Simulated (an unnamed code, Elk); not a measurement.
**Bands of ScH$_{2}$**

```
Sc H
1.0
     0.00000    2.39158    2.39158
     2.39158    0.00000    2.39158
     2.39158    2.39158    0.00000
Sc H
1 2
Cartesian
  0.0000 0.0000 0.0000
  1.1958 1.1958 1.1958
  3.5874 3.5874 3.5874
```

Atoms are numbered in the order listed.

The cell is COD entry 9009038, as deposited and not checked against the literature; nothing was relaxed.

Spin polarisation is left out, and whether a magnetic state lies lower isn't shown here.

Theory: DFT, PBE, all-electron APW+lo, Dirac cores, scalar-relativistic bands (Elk 11.2.3 with local patches).

Settings: a Γ-centred 10×10×10 k mesh, Fermi–Dirac smearing of 0.0136 eV, R·Kmax = 8 on the mean sphere radius, lmax = 10, no spin polarisation; the unnamed code's LAPW agrees with Elk's plain run of this crystal in finding no gap (where the two part, Elk's levels and gaps are left out).

Points in fractions of the reciprocal vectors of this cell: Γ (0, 0, 0), X (0.5, 0, 0.5), U (0.625, 0.25, 0.625), K (0.375, 0.375, 0.75), L (0.5, 0.5, 0.5), W (0.5, 0.25, 0.75). The path joins them by straight lines in the order Γ–X–U–K–Γ–L–W–X; legs that retrace an earlier one aren't tabulated. Energies are in eV from the Fermi level.

Is there a gap?

none: with an odd electron count and no spin polarisation the bands can't all be full, a metal in this set-up (spin order or a larger cell could open a gap).

List the levels between -8 and 6 eV at the symmetry points.


Γ: 0.00, 0.87 (×3), 2.57 (×2)
X: -4.87, -4.57, -1.87, 3.41, 3.45 (×2)
U: -4.96, -4.61, -1.20, 2.48, 3.09, 4.29, 4.43
K: -4.96, -4.61, -1.20, 2.48, 3.09, 4.29, 4.43
L: -6.14, -4.46, 0.96 (×2), 3.33 (×2), 5.27, 5.98
W: -4.74 (×2), -1.02, 1.85, 3.46, 4.49 (×2)

Wall-clock with 3 atoms in the input: unnamed code, 7 s, on one thread (processor not recorded). The unnamed code was a development build.
